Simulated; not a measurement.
## SmZn: single point with PBE

The system is SmZn.

```
CELL_PARAMETERS angstrom
3.62200 0.00000 0.00000
0.00000 3.62200 0.00000
0.00000 0.00000 3.62200
ATOMIC_POSITIONS crystal
Sm 0.00000 0.00000 0.00000
Zn 0.50000 0.50000 0.50000
```

```json
{
  "Program": "unnamed code",
  "Task": "single point",
  "Functional": "PBE",
  "Potentials or basis": "built-in PAW",
  "Cutoff": "420 eV (not typed: the program's choice for these potentials)",
  "k mesh": "6 × 6 × 6",
  "Occupations": "fermi-dirac, width 0.05 eV",
  "Spin": "collinear spin, program default start",
  "Fixed moment": "0 μB"
}
```

- Pressure: -0.8 GPa
- Net moment: 0.00 μB per cell
- Absolute moment: 0.00 μB per cell

Wall time 1.9 s on 2 threads of Arm Neoverse V2, on a shared host, peak memory 0.32 GiB.

Caveat: the magnetic or orbital state may not be the lowest; the total moment is fixed, so each spin has its own Fermi level; the thresholds are loose for stress. The state reached can hang on the start; a lower one may exist.
